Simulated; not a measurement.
## ¹⁷O fingerprints of the forms of WO₃

Method: Kohn–Sham DFT, r2SCAN, plane waves and PAW, scalar-relativistic, 500 eV cutoff. Q(¹⁷O) = -25.58 mb, I = 5/2. The cells come from the Materials Project (computed, not necessarily observed phases), with the atoms as given. Calculated pressures reach 2 GPa in size and forces 0.5 eV/Å in them. Spin–orbit coupling is left out, which moves gradients at and beside heavy atoms (W) by some per cent and at some sites by far more.

Task: Rank the structures by their largest ¹⁷O |C_Q|, smallest first.
A.
WO3
```cif
data_WO3
_symmetry_space_group_name_H-M 'Pnma'
_symmetry_Int_Tables_number 62
_cell_length_a 5.3402
_cell_length_b 7.4675
_cell_length_c 5.2380
_cell_angle_alpha 90.000
_cell_angle_beta 90.000
_cell_angle_gamma 90.000
loop_
_atom_site_label
_atom_site_type_symbol
_atom_site_symmetry_multiplicity
_atom_site_Wyckoff_symbol
_atom_site_fract_x
_atom_site_fract_y
_atom_site_fract_z
W W 4 a 0.5000 0.0000 0.5000
O5 O 8 d 0.7825 0.4640 0.7161
O13 O 4 c 0.9917 0.2500 0.0717
```
B.
WO3
Space group P-42_1m (No. 113); a = 7.5891, c = 3.8859 Å.

```
site  Wyckoff  site symmetry       x       y       z
   W       4e            ..m  0.7326  0.2326  0.0551
  O5       4e            ..m  0.7453  0.2453  0.5110
  O9       8f              1  0.2508  0.0051  0.0048
```

Result: A (1.92 MHz), B (2.85 MHz).

Of two timed runs behind this (inputs of 16 atoms), the shorter took 42 s of wall time and the longer 56 s, on one thread of Arm Neoverse V1 or Arm Neoverse V2. Launch command: `dft run input.yaml --threads 1 --pin off --max-ram 2560MiB --backend cpu --events-out ev --progress --plain --runs-dir out`. The hosts were shared, so the times are rough. The program was a development build.
